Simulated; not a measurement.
Calculated ¹³⁷Ba nuclear quadrupole resonance for Ba3Ta2ZnO9

Cell: a Materials Project structure (computed, not necessarily an observed phase), taken as it stands.

Space group P-3m1 (No. 164); a = 5.8522, c = 7.1850 Å, γ = 120.00°.

```
site  Wyckoff  site symmetry       x       y       z
 Ba1       2d            3m.  0.3333  0.6667  0.6622
 Ba3       1a           -3m.  0.0000  0.0000  0.0000
  Ta       2d            3m.  0.3333  0.6667  0.1750
  Zn       1b           -3m.  0.0000  0.0000  0.5000
  O7       6i            .m.  0.1728  0.8272  0.3229
 O13       3e          .2/m.  0.5000  0.0000  0.0000
```

One atom of each set is listed.

All values are calculated (DFT, PBE, plane waves and PAW, scalar-relativistic, 420 eV cutoff, Γ-centred 5×5×3 k-points, Fermi–Dirac smearing 0.02 eV), not measured.

¹³⁷Ba: I = 3/2, Q = 236.0 mb (year-2017 value). Static lattice, zero field.

(1) At which frequencies do the ¹³⁷Ba NQR lines lie?

(2) And for Ba-135 (I = 3/2, Q = 153.0 mb) on Ba3?

Answers

(1) For I = 3/2 there is one line, ν = (|C_Q|/2)(1 + η²/3)^½.

```tsv
site	atoms	V_zz (10²¹ V/m²)	C_Q (MHz)	η	line frequencies (MHz)
Ba1	2	0.74	4.24	0.00	2.12
Ba3	1	-1.20	-6.87	0.00	3.44
```

(2) C_Q scales with Q to -4.46 MHz, with lines at 2.23 MHz.

An axis of threefold or higher order runs through Ba1 and Ba3, so V_zz lies along it and η is zero.

Without spin–orbit coupling (the program notes it for Ba) the gradients can shift by some per cent, and by up to a factor of two, as the program warns.

Hardware: 1 thread of Intel Xeon Platinum 8488C (Sapphire Rapids) (x86_64; 2 cores open to the job, memory cap 2.5 GiB, no GPU), a shared host with a load of 0.2 a core. Wall time 16 s, CPU time 16 s, peak memory 0.74 GiB.
